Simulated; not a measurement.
# Ionic part of the dielectric constant of HgO, mode by mode

Method: DFT PBE, scalar-relativistic, plane waves, PAW. Settings: 420 eV plane-wave cutoff, Γ-centred 9×9×4 mesh, fixed occupations. No spin polarisation. Phonons by linear response, acoustic sum rule imposed.

The structure is trigonal, space group P3_121 (No. 152). Conventional cell: a = 3.810 Å, b = 3.810 Å, c = 9.013 Å, α = 90.00°, β = 90.00°, γ = 120.00°. Around Hg (site symmetry 2) lie 2 O at 2.03 Å. O (site symmetry 2) has 2 Hg at 2.03 Å as nearest neighbours.

The crystal is built of chains and no dispersion correction was added, so the binding between them is poorly described, and with it their spacing and whatever depends on it. Spin–orbit coupling is left out, which matters for heavy elements.

The primitive cell has V = 113.30 Å³ and ε∞,xx = 4.470. Each polar mode adds Δε = (4.92064×10⁷/V)·S/ν² along x, with S its oscillator strength in e²/amu, ν in cm⁻¹ and V in Å³.

Q: From these modes, find each Δε and ε0,xx.
```csv
ν (cm⁻¹),S_xx (e²/amu)
44.9,0.00224
99.4,0.0019
162.6,0.1097
450.8,0.1671
585.2,0.1012
```

A:
```
ν (cm⁻¹)    Δε
    44.9  0.48
    99.4  0.08
   162.6  1.80
   450.8  0.36
   585.2  0.13
```

The sum is 2.856, so ε0,xx = 7.33; the run's tensor has 7.32.

Q: Where do the longitudinal modes lie for a wave vector along x?

A: At 46, 100, 190, 468, 595 cm⁻¹. The Lyddane–Sachs–Teller product Π(ν_LO/ν_TO)² = 1.64 matches ε0/ε∞ = 1.64.

This form isn't the usual stable structure of the compound.

Cost: the PBE phonon run behind this took 6.7 min on 2 threads (processor not recorded). The program was a development build.
